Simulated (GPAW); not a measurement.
## Li: equation of state with PBE+D3(BJ)

Crystal: Li.

```xyz
1
Lattice="3.0391 0.0000 0.0000 -1.0130 2.8653 0.0000 -1.0130 -1.4327 2.4814" Properties=species:S:1:pos:R:3 pbc="T T T"
Li    0.0000    0.0000    0.0000
```

```
Program             : GPAW 26.7.0
Task                : equation of state
Functional          : PBE
Dispersion          : D3(BJ)
Potentials or basis : GPAW PAW data sets (gpaw-data 1.2.1)
Cutoff              : 800 eV
Basis               : pw
k mesh              : 11 × 11 × 11
Occupations         : fermi-dirac, width 0.05 eV
Spin                : no spin polarisation
```

The equilibrium volume is 18.38 Å³/atom (rough: see the caveat). The bulk modulus is 15.6 GPa (rough).

Energy against volume, from the lowest point:
```tsv
volume (Å³/atom)	energy (meV/atom)
20.312	0.00
20.744	3.90
21.177	8.39
21.609	13.40
22.041	18.90
22.473	24.83
22.905	31.16
```

Wall time 67 s on 1 thread of AMD EPYC 7571, on a shared host, peak memory 0.18 GiB.

Caveat: the minimum lies near or beyond the end of the volumes run.
